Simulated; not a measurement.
Sensitivity of the gradients in B2W to the input

Cell: a computed structure from the Materials Project (it need not be an observed phase).

```cif
data_B2W
_symmetry_space_group_name_H-M 'P6_3/mmc'
_symmetry_Int_Tables_number 194
_cell_length_a 3.0152
_cell_length_b 3.0152
_cell_length_c 13.9567
_cell_angle_alpha 90.000
_cell_angle_beta 90.000
_cell_angle_gamma 120.000
loop_
_atom_site_label
_atom_site_type_symbol
_atom_site_symmetry_multiplicity
_atom_site_Wyckoff_symbol
_atom_site_fract_x
_atom_site_fract_y
_atom_site_fract_z
B1 B 4 f 0.3333 0.6667 0.5233
B3 B 2 b 0.0000 0.0000 0.2500
B5 B 2 d 0.6667 0.3333 0.2500
W W 4 f 0.3333 0.6667 0.1356
```

One atom of each set is listed.

Reference run. The numbers come from a DFT calculation (PBE, plane waves and PAW (field gradients read without the response of the frozen cores, which leaves them typically 4 to 6 % off), scalar-relativistic, 420 eV cutoff, Γ-centred 13×13×3 k-points, Fermi–Dirac smearing 0.05 eV).

(1) The input is changed as follows: `kpoints.mp_grid.shift`: not typed → [0.5, 0.5, 0.5]; `basis.ecutwfc`: not typed → 550 eV. What happens to V_zz (10²¹ V/m²) and η?

Answers

(1) 

```json
{"site": "B1", "V_zz reference": "-0.74", "η reference": "0.00", "V_zz changed": "-0.73", "η changed": "0.01"}
{"site": "B5", "V_zz reference": "0.16", "η reference": "0.00", "V_zz changed": "0.16", "η changed": "0.02"}
{"site": "W", "V_zz reference": "-10.76", "η reference": "0.00", "V_zz changed": "-10.90", "η changed": "0.01"}
```

The largest change of V_zz is on W, from -10.76 to -10.90. In per cent, |V_zz| changes by +1 on W (all sites that start above 2). Sites with |V_zz| of 0.02 or less aren't listed. Symmetry makes η zero on B1, B5, W; the changed mesh lacks the crystal's symmetry, and the η that it gives there is an artefact. SCF iterations: 7 and 7. New warnings: symmetry narrowed by mesh.

On the reference run: At this cell the principal stresses reach 5 GPa in size with PBE, which can matter for small gradients. With no gap above 0.1 eV, as in a metal, the gradients can converge slowly in k. Without spin–orbit coupling the gradients at and beside W can be off by some per cent, at some sites by more.

Run times: of two timed runs behind this (inputs of 12 atoms), the shorter needed 14 s of wall time and the longer 47 s, on one thread of Intel Xeon Platinum 8488C (Sapphire Rapids). Launch command: `dft run input.yaml --threads 1 --pin off --max-ram 3072MiB --backend cpu --events-out ev --progress --plain --runs-dir out`. The hosts were shared, so the times are rough. The program was a development build.
